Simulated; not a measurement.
The system is Al2Au.

```
CELL_PARAMETERS angstrom
0.00000 3.00000 3.00000
3.00000 0.00000 3.00000
3.00000 3.00000 0.00000
ATOMIC_POSITIONS crystal
Au 0.00000 0.00000 0.00000
Al 0.75000 0.75000 0.75000
Al 0.25000 0.25000 0.25000
```

Base run:

| Item | Value |
| --- | --- |
| Program | unnamed code |
| Functional | r2SCAN |
| Potentials or basis | all-electron LAPW, scalar-relativistic |
| Cutoff | 228 eV |
| Density cutoff | 912 eV |
| Basis error allowed | 0.002 eV/atom |
| k mesh | 8 × 8 × 8 |
| Occupations | fermi-dirac, width 0.05 eV |
| Spin | no spin polarisation |

Its results: pressure 0.6 GPa.

The run is repeated on the same cell with these changes: functional from r2SCAN to PBE. What comes out?

Pressure 3.3 GPa.

Not every run made on this cell is shown here.

Timing: of two timed runs behind this (inputs of 3 atoms), the shorter took 9.2 s of wall time and the longer 10 s, on 2 threads of Arm Neoverse V2. The hosts were shared, and the program was a development build.
